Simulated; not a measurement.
## Varying the input for BaMg2Sb2

The reference input for the program (plane-wave DFT with PAW):

```yaml
crystal:
  lattice:
    - [4.7699994908, 0.0, 0.0]
    - [-2.3849997454, 4.130940735, 0.0]
    - [0.0, 0.0, 8.1]
  atoms:
    - { symbol: Ba, position: [0.0, 0.0, 0.0] }
    - { symbol: Mg, position: [0.3333333333, 0.6666666667, 0.6247] }
    - { symbol: Mg, position: [0.6666666667, 0.3333333333, 0.3753] }
    - { symbol: Sb, position: [0.3333333333, 0.6666666667, 0.268] }
    - { symbol: Sb, position: [0.6666666667, 0.3333333333, 0.732] }
basis:
  ecutwfc: 420
kpoints:
  mp_grid: { grid: [6, 6, 2] }
hamiltonian:
  xc: pbe
scf:
  occupations: { method: gaussian, width: 0.1 }
output:
  forces: true
  stress: true
  eigenvalues: true
```

Command:

```bash
dft run input.yaml --threads 1 --pin off --max-ram 1331MiB --backend cpu --events-out ev --progress --plain --runs-dir out
```

The run converges in 7 SCF iterations on 14 irreducible k-points: pressure 1.18 GPa, largest force 0.089 eV/Å, gap on the sampled k-points 0.87 eV.

Settings here are deliberately varied, not converged. Each trial's input is given as a difference from the reference's; energies are extrapolated to zero smearing where there is one, and pressure is positive in compression.

**Question.** Trial 1:

```diff
 basis:
-  ecutwfc: 420
+  ecutwfc: 270
 hamiltonian:
-  xc: pbe
+  xc: pbesol
 scf:
-  occupations: { method: gaussian, width: 0.1 }
+  occupations: { method: cold, width: 0.017 }
+  self_checks: high
 output:
-  stress: true
+  stress: false
```

How does this run end?

**Answer.** The run converges in 8 SCF iterations on 14 irreducible k-points: largest force 0.153 eV/Å, gap on the sampled k-points 0.80 eV. It warns that the cutoff lies under the recommended one, 420 eV for these potentials.

**Question.** Trial 2:

```diff
 crystal:
   atoms:
-    - { symbol: Ba, position: [0.0, 0.0, 0.0] }
-    - { symbol: Mg, position: [0.3333333333, 0.6666666667, 0.6247] }
-    - { symbol: Mg, position: [0.6666666667, 0.3333333333, 0.3753] }
-    - { symbol: Sb, position: [0.3333333333, 0.6666666667, 0.268] }
-    - { symbol: Sb, position: [0.6666666667, 0.3333333333, 0.732] }
+    - { symbol: Ba, position: [0.135, 0.949, 0.519] }
+    - { symbol: Mg, position: [0.4683333333, 1.6156666667, 1.1437] }
+    - { symbol: Mg, position: [0.8016666667, 1.2823333333, 0.8943] }
+    - { symbol: Sb, position: [0.4683333333, 1.6156666667, 0.787] }
+    - { symbol: Sb, position: [0.8016666667, 1.2823333333, 1.251] }
 basis:
-  ecutwfc: 420
+  ecutwfc: 300
 kpoints:
-  mp_grid: { grid: [6, 6, 2] }
+  mp_grid: { kspacing: 0.6 }
 hamiltonian:
-  xc: pbe
+  xc: rpbe
+  dispersion: rvv10
 scf:
-  occupations: { method: gaussian, width: 0.1 }
+  occupations: { method: cold }
+  max_iter: 83
```

What does the program give?

**Answer.** The program refuses the input:

```text
Error: inconsistent input (hamiltonian.dispersion, hamiltonian.xc): `dispersion: rvv10` has no canonical (b, C) pairing for the chosen semilocal exchange/correlation — only rPW86-x + PBE96-c (the original rVV10) and r²SCAN are tabulated
```

Next try, with these keys changed back:

```diff
 hamiltonian:
-  dispersion: rvv10
```

The run converges in 7 SCF iterations on 6 irreducible k-points: pressure 2.65 GPa, largest force 0.132 eV/Å, gap on the sampled k-points 1.17 eV. It warns that the cutoff lies under the recommended one, 420 eV for these potentials. Forces of RPBE on these PAW sets can be off by 10 %.

**Question.** Trial 3:

```diff
 basis:
-  ecutwfc: 420
+  ecutwfc: 270
 scf:
-  occupations: { method: gaussian, width: 0.1 }
+  occupations: { method: tetrahedron_uncorrected }
```

What happens?

**Answer.** The run converges in 8 SCF iterations on 14 irreducible k-points: energy 225 meV per atom above the reference, pressure 1.21 GPa, largest force 0.119 eV/Å, gap on the sampled k-points 0.85 eV. It warns that the printed bands weren't solved further after the SCF; that the cutoff lies under the recommended one, 420 eV for these potentials.

**Question.** Trial 4 (volume scaled):

```diff
 crystal:
   lattice:
-    - [4.7699994908, 0.0, 0.0]
-    - [-2.3849997454, 4.130940735, 0.0]
-    - [0.0, 0.0, 8.1]
+    - [5.1245872815, 0.0, 0.0]
+    - [-2.5622936408, 4.4380227697, 0.0]
+    - [0.0, 0.0, 8.702130275]
```

What happens?

**Answer.** The run converges in 7 SCF iterations on 14 irreducible k-points: energy 111 meV per atom above the reference, pressure -4.67 GPa, largest force 0.247 eV/Å, gap on the sampled k-points 0.78 eV.

**Question.** Trial 5 (origin moved):

```diff
 crystal:
   atoms:
-    - { symbol: Ba, position: [0.0, 0.0, 0.0] }
-    - { symbol: Mg, position: [0.3333333333, 0.6666666667, 0.6247] }
-    - { symbol: Mg, position: [0.6666666667, 0.3333333333, 0.3753] }
-    - { symbol: Sb, position: [0.3333333333, 0.6666666667, 0.268] }
-    - { symbol: Sb, position: [0.6666666667, 0.3333333333, 0.732] }
+    - { symbol: Ba, position: [0.858, 0.467, 0.055] }
+    - { symbol: Mg, position: [1.1913333333, 1.1336666667, 0.6797] }
+    - { symbol: Mg, position: [1.5246666667, 0.8003333333, 0.4303] }
+    - { symbol: Sb, position: [1.1913333333, 1.1336666667, 0.323] }
+    - { symbol: Sb, position: [1.5246666667, 0.8003333333, 0.787] }
 scf:
-  occupations: { method: gaussian, width: 0.1 }
+  occupations: { method: fermi_dirac, width: "3000 K" }
```

What does the program give?

**Answer.** The run converges in 8 SCF iterations on 14 irreducible k-points: energy 6.38 meV per atom above the reference, pressure 1.17 GPa, largest force 0.069 eV/Å.

**Question.** Trial 6:

```diff
 crystal:
   atoms:
-    - { symbol: Mg, position: [0.3333333333, 0.6666666667, 0.6247] }
+    - { symbol: Mg, position: [0.3333333333, 0.6666666667, 0.6247], spin: 0.1 }
 kpoints:
-  mp_grid: { grid: [6, 6, 2] }
+  mp_grid: { grid: [3, 3, 1] }
 scf:
-  occupations: { method: gaussian, width: 0.1 }
+  occupations: { method: cold }
+  lower_state_search: "off"
 output:
+  populations: true
+magnetization:
+  spin_polarized: true
```

How does this run end?

**Answer.** The run converges in 12 SCF iterations on 3 irreducible k-points: energy 19.8 meV per atom above the reference, pressure 1.31 GPa, largest force 0.164 eV/Å, gap on the sampled k-points 1.11 eV, cell moment 0.00 μB. It warns that the starting moments were lost; that the state wasn't tested for a lower one.

**Question.** Trial 7 (origin moved):

```diff
 crystal:
   atoms:
-    - { symbol: Ba, position: [0.0, 0.0, 0.0] }
-    - { symbol: Mg, position: [0.3333333333, 0.6666666667, 0.6247] }
-    - { symbol: Mg, position: [0.6666666667, 0.3333333333, 0.3753] }
-    - { symbol: Sb, position: [0.3333333333, 0.6666666667, 0.268] }
-    - { symbol: Sb, position: [0.6666666667, 0.3333333333, 0.732] }
+    - { symbol: Ba, position: [0.847, 0.547, 0.733] }
+    - { symbol: Mg, position: [1.1803333333, 1.2136666667, 1.3577] }
+    - { symbol: Mg, position: [1.5136666667, 0.8803333333, 1.1083] }
+    - { symbol: Sb, position: [1.1803333333, 1.2136666667, 1.001] }
+    - { symbol: Sb, position: [1.5136666667, 0.8803333333, 1.465] }
 basis:
-  ecutwfc: 420
+  ecutwfc: 450
 kpoints:
-  mp_grid: { grid: [6, 6, 2] }
+  mp_grid: { grid: [2, 2, 1] }
 hamiltonian:
+  pseudopotentials: { kind: nc }
 scf:
+  mixing: { preconditioner: kerker_dos }
+  max_iter: 79
```

What does the program give?

**Answer.** The run converges in 10 SCF iterations on 2 irreducible k-points: pressure 1.23 GPa (unreliable at so low a cutoff), largest force 0.146 eV/Å (unreliable too), gap on the sampled k-points 0.96 eV. It warns that the cutoff lies under the recommended one, 1143 eV for these potentials.

**Question.** Trial 8:

```diff
 kpoints:
-  mp_grid: { grid: [6, 6, 2] }
+  mp_grid: { kspacing: 1.0 }
 hamiltonian:
-  xc: pbe
+  xc: lda
+magnetization:
+  spin_polarized: true
+  initial_magnetization: 0.0
+  spin_locking: { lock_magnetization: hard }
```

How does this run end?

**Answer.** The run converges in 9 SCF iterations on 2 irreducible k-points: pressure -1.00 GPa, largest force 0.171 eV/Å, gap on the sampled k-points 0.72 eV, cell moment 0.00 μB. It warns that no starting moments were given; that the SCF threshold is loose for the stress.

Wall times with 5 atoms in the input, where recorded: RPBE single point, 4.1 s; PBEsol single point, 6 s; LDA single point, 7.7 s; PBE single point (6 runs), 3.3 to 12 s each. They ran on one thread (processor not recorded). This isn't a like-for-like benchmark. The program was a development build.
